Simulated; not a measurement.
## YSb: one input, then a changed one

The cell is COD entry 1537612, as deposited and not checked against the literature; nothing was relaxed. It differs from other determinations. The listed cell was then made from it by scaling, straining or moving an atom.

First run: DFT, PBE, PAW with the program's default frozen-core files, scalar-relativistic.

Command: `dft run input.yaml --threads 1 --pin off --max-ram 2048MiB --backend cpu --events-out ev --progress --plain --runs-dir out` The run took 4 s on 1 thread of Arm Neoverse V2, on a shared host, peak memory 0.4 GiB.

```yaml
crystal:
  lattice:
    - [0.0, 3.1457467243, 3.1457467243]
    - [3.1457467243, 0.0, 3.1457467243]
    - [3.1457467243, 3.1457467243, 0.0]
  atoms:
    - { symbol: "Y", position: [0.5, 0.5, 0.5] }
    - { symbol: Sb, position: [0.0, 0.0, 0.0] }
kpoints:
  mp_grid: { grid: [11, 11, 11] }
scf:
  occupations: { method: fermi_dirac, width: 0.03 }
hamiltonian:
  xc: pbe
  pseudopotentials: { kind: paw }
output:
  forces: true
  stress: true
  eigenvalues: true
  efg: { contact_densities: true }
```

Result: converged; pressure -2.31 GPa; no gap on the k mesh; 6 SCF iterations.

No spin–orbit coupling, which matters for the heavy atoms here.

The input is then changed:

```diff
@@ -11,7 +11,9 @@
 scf:
   occupations: { method: fermi_dirac, width: 0.03 }
+  convergence: { dr2_threshold: 1.0e-05 }
 hamiltonian:
   xc: pbe
   pseudopotentials: { kind: paw }
+  hubbard: { sites: [{ species: "Y", l: d, u_eff: 3.0 }], double_counting: amf }
 output:
   forces: true
@@ -19,3 +21,9 @@
   eigenvalues: true
   efg: { contact_densities: true }
+  write_density: true
+  write_potential: true
+  elf: true
+  volumetric_format: npy
+basis:
+  ecutwfc: "450 eV"
```

**Question.** What does the second run give?

**Answer.** It converged; pressure -2.22 GPa; no gap on the k mesh; 6 SCF iterations.

The results part of its log:

```
SCF 1 converged in 6 iterations: F = -10335.600020 eV  dr2 = 5.61e-6
  greatest PAW one-centre occupation: 0.995 electrons in one spin orbital (limit 2), on the Sb atom at site 1 (counted from 0), in its partial waves of l = 2
SCF converged after 6 iterations
Free energy (F): -10335.600020 eV
Harris-Foulkes:  -10335.600017 eV  (|F-HF|=2.79e-6)
Internal energy: -10335.599532 eV  (E = F + TS)
E sigma→0 (E₀):  -10335.599776 eV
Entropy (-TS):   -0.000488 eV (-0.244 meV/atom)
Fermi energy:    9.606357 eV
--- Per-component energies (eV) ---
  E_band       = -287.513297
  E_kinetic    = 511.781341
  E_local      = -2272.396112  (includes V_loc(G=0)·N_el)
  E_nonlocal   = 412.980448
  E_hartree    = 953.607469
  E_xc         = -312.036018
  E_vxc        = -295.788740  (∫ρ·V_xc dr)
  E_hubbard    = -0.122999  (on-site DFT+U / exact-exchange correction)
  E_vhub       = -0.246106  (the Hubbard potential's part of the band-sum identity)
  E_paw        = -7402.491085  (= ΣΔE_a)
  E_vpaw       = -551.034105  (= ΣTr[D̂ρ^β])
  E_aug_tail   = -0.000000  (compensation charges beyond the density's cutoff)
  E_ewald      = -2226.922575
  E_smearing   = -0.000488  (= −TS)
  E_closure    = -0.000000  (closes the sum)
  Σ components = -10335.600020   (vs F -10335.600020, Δ=0.00e0)
DFT+U double counting: amf (around mean field; hamiltonian.hubbard.double_counting)
--- Forces (eV/Å), atoms counted from 1 ---
  atom   1  Y      0.00000000    -0.00000000    -0.00000000
  atom   2  Sb    -0.00000000     0.00000000     0.00000000
  max |Σ_I F_I| component: 4.27e-29 eV/Å
--- Stress (GPa, compression-positive) ---
       -2.221750      -0.000000      -0.000000
        0.000000      -2.221750      -0.000000
       -0.000000       0.000000      -2.221750
  P = ⅓ Tr σ = -2.2218 GPa (-22.218 kbar)
--- PAW observables at the nuclei: V_zz in 10²¹ V/m², potentials from the cell's mean, atoms counted from 1 ---
  atom   1  Y  V_zz =    +0.000000   η = 0.0000   by run symmetry: forbidden
            electrostatic potential = -5714.507430 V   contact ρ = 443888.368639 e/Å³
  atom   2  Sb V_zz =    -0.000000   η = 0.0000   by run symmetry: forbidden
            electrostatic potential = -8409.939451 V   contact ρ = 1350049.050665 e/Å³
--- Band table (eV; the first three rows and the last of 56) ---
  k-point 0: bands = ["-33.5774", "-18.5354", "-18.5354", "-18.5081", "-18.5081", "-18.5081", "-13.5291", "-13.5291", "-13.5291", "-0.2389", "10.0692", "10.0692", "10.0692", "10.7449", "10.7449", "10.7693", "10.7693"]
  k-point 1: bands = ["-33.5771", "-18.5358", "-18.5358", "-18.5080", "-18.5079", "-18.5079", "-13.5355", "-13.5287", "-13.5287", "-0.1598", "9.2627", "9.4621", "9.4621", "10.8525", "10.8525", "11.0469", "11.4838"]
  k-point 2: bands = ["-33.5762", "-18.5367", "-18.5367", "-18.5080", "-18.5075", "-18.5075", "-13.5524", "-13.5274", "-13.5274", "0.0665", "8.0670", "8.7550", "8.7550", "11.1062", "11.1062", "11.2137", "12.5614"]
  k-point 55: bands = ["-33.5729", "-18.5372", "-18.5333", "-18.5072", "-18.5064", "-18.5040", "-13.5760", "-13.5731", "-13.5477", "0.9409", "6.9241", "7.0616", "7.4806", "11.4861", "12.0997", "12.1026", "12.9780"]
Occupation matrices written to <dir>
```
